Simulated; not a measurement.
LuAs: the effect of functional

The system is LuAs.

```
Lu As
1.0
     0.00000    2.83819    2.83819
     2.83819    0.00000    2.83819
     2.83819    2.83819    0.00000
Lu As
1 1
Direct
  0.50000 0.50000 0.50000
  0.00000 0.00000 0.00000
```

The cell is a database's computed one.

Alike in all runs:

- Program: an electronic-structure code
- Task: single point
- Potentials or basis: all-electron PAW datasets made for the crystal
- k mesh: 6 × 6 × 6
- Occupations: fermi-dirac, width 0.05 eV
- Spin: no spin polarisation

One run gave: pressure -2.7 GPa. Which functional did it use?
A. HSE06
B. PBE0
C. PBEsol

C.

| functional | cutoff | pressure (GPa) |
| --- | --- | --- |
| PBEsol | 340 eV (chosen from the basis error) | -2.7 |
| HSE06 | 380 eV (chosen from the basis error) | 1.2 |
| PBE0 | 380 eV (chosen from the basis error) | 1.2 |

Caveats: the k mesh is thin for a metal, which can move the energy by tens of meV per atom.

The runs don't all hold the same shells in valence.

Wall-clock times with 2 atoms in the input: PBEsol single point, 4 s; HSE06 single point, 6.2 min; PBE0 single point, 6.3 min. They ran on 2 threads of Arm Neoverse V1. The times give a sense of scale, and aren't a controlled comparison. The hosts were shared, so the times are rough. The program was a development build.
